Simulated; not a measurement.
**Polymorphs of Ta3Sb**

Method: DFT PBE, scalar-relativistic, plane waves, PAW. All cells share a 420 eV cutoff and Γ-centred k meshes spaced at most about 0.3 Å⁻¹ (about 0.25 or finer for metals, 2π included). No spin polarisation.

Energies over the elements count from the elements' standard structures at the same level, with no fitted energy shifts.

All energies are static (0 K, no zero-point motion). Larger cells and other orderings weren't all tried, so the list isn't exhaustive. These runs have no spin–orbit coupling, which can matter for Sb and Ta.

Invented guesses and database cells were relaxed alike, and ends that match in structure were merged. ΔE counts from the first row. Coordination counts Ta atoms around Sb (those within 1.25 times the shortest such distance or 1.15 times the sum of covalent radii, 1.27 where that leaves under three; a plus sign parts nearer from farther groups). The ends were matched against large subsets of the Crystallography Open Database and the Materials Project, so a missing match doesn't prove that a structure is unreported.

```
#                 reached from               type and space group  atoms  Å³/atom  coordination  ΔE (meV/atom)  gap on mesh (eV)  in databases
1   a cell as deposited in COD               A15, Pm-3n (No. 223)      8     18.6         Sb 12              0              0.00           COD
2    Cu3Au (L1_2) type (Pm-3m)      Cu3Au (L1_2), Pm-3m (No. 221)      4     18.7         Sb 12            116              0.00      no match
3        Mg3Bi type (P6_3/mmc)  Ni3Sn (D0_19), P6_3/mmc (No. 194)      8     18.9         Sb 12            149              0.00      no match
4  TiAl3 (D0_22) type (I4/mmm)    TiAl3 (D0_22), I4/mmm (No. 139)      4     18.9         Sb 12            193              0.00      no match
5     BiF3 (D0_3) type (Fm-3m)       BiF3 (D0_3), Fm-3m (No. 225)      4     18.8        Sb 8+6            333              0.00      no match
6        Na3As type (P6_3/mmc)          Na3As, P6_3/mmc (No. 194)      8     19.9        Sb 5+6            554              0.00      no match
7           Li3N type (P6/mmm)             Li3N, P6/mmm (No. 191)      4     25.8          Sb 8           1760              0.00      no match
```

The lowest: Space group Pm-3n (No. 223), cubic, a = 5.297 Å. Ta is surrounded by 2 Ta at 2.65 Å, 4 Sb at 2.96 Å and 8 Ta at 3.24 Å; Sb is surrounded by 12 Ta at 2.96 Å. Its energy over the elements is −0.10 eV/atom. It is a structure that the Crystallography Open Database (COD) lists.

```cif
data_structure
_symmetry_space_group_name_H-M 'Pm-3n'
_symmetry_Int_Tables_number 223
_cell_length_a 5.2971
_cell_length_b 5.2971
_cell_length_c 5.2971
_cell_angle_alpha 90.000
_cell_angle_beta 90.000
_cell_angle_gamma 90.000
_cell_volume 148.64
loop_
_atom_site_label
_atom_site_type_symbol
_atom_site_symmetry_multiplicity
_atom_site_Wyckoff_symbol
_atom_site_fract_x
_atom_site_fract_y
_atom_site_fract_z
_atom_site_occupancy
Ta1 Ta 6 c 0.25000 0.00000 0.50000 1
Sb1 Sb 2 a 0.00000 0.00000 0.00000 1
```

The second: Space group Pm-3m (No. 221), cubic, a = 4.214 Å. Around Ta lie 4 Sb at 2.98 Å and 8 Ta at 2.98 Å; around Sb lie 12 Ta at 2.98 Å. Counting Ta atoms around Sb, the first and the second both have Sb 12. Cells relaxed within their symmetry can be saddle points.

```
Ta Sb
1.0
     4.21439    0.00000    0.00000
     0.00000    4.21439    0.00000
     0.00000    0.00000    4.21439
Ta Sb
3 1
Direct
  0.00000 0.50000 0.50000
  0.50000 0.00000 0.50000
  0.50000 0.50000 0.00000
  0.00000 0.00000 0.00000
```

Some candidate types were left out of the draw beforehand, so a known form may be missing.
